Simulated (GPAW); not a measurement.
The system is WO3.

```xyz
8
Lattice="5.3031 0.0000 0.0000 0.0000 5.3031 0.0000 0.0000 0.0000 3.9348" Properties=species:S:1:pos:R:3 pbc="T T T"
W     0.0000    2.6515    0.2613
W     2.6515    0.0000    3.6735
O     0.0000    2.6515    1.9910
O     2.6515    0.0000    1.9438
O     1.3258    1.3258    0.0000
O     3.9773    1.3258    0.0000
O     3.9773    3.9773    0.0000
O     1.3258    3.9773    0.0000
```

Base run:

| Property | Result |
| --- | --- |
| Program | GPAW 26.7.0 |
| Functional | PBE |
| Potentials or basis | GPAW PAW data sets (gpaw-data 1.2.1) |
| Cutoff | 800 eV |
| Basis | pw |
| k mesh | 4 × 4 × 5 |
| Occupations | fermi-dirac, width 0.05 eV |
| Spin | no spin polarisation |

Its results: band gap on the k mesh 0.61 eV, indirect (least direct gap 0.61 eV); pressure 7.3 GPa; largest force 0.907 eV/Å.

Problem. The run is repeated on the same cell with these changes: functional from PBE to PBEsol; potentials or basis from GPAW PAW data sets (gpaw-data 1.2.1) to PAW data sets generated in the run's folder for this functional. What comes out?

Solution. Band gap on the k mesh 0.52 eV, indirect (least direct gap 0.53 eV); pressure 1.4 GPa; largest force 0.534 eV/Å.

Caveats: spin-orbit coupling is left out, which moves the levels of the heavy elements; the cell was measured hot, at 1200 K; the density grid can change from cell to cell, which puts small steps into energies and stress (some runs); an odd mesh through Γ misses points on the zone boundary, where band edges often lie (some runs).

Wall-clock times with 8 atoms in the input: PBE single point, 1.7 min; PBEsol band structure, 6.4 min. They ran on one thread of Arm Neoverse V2. The times give a sense of scale, and aren't a controlled comparison. The hosts were shared, so the times are rough.
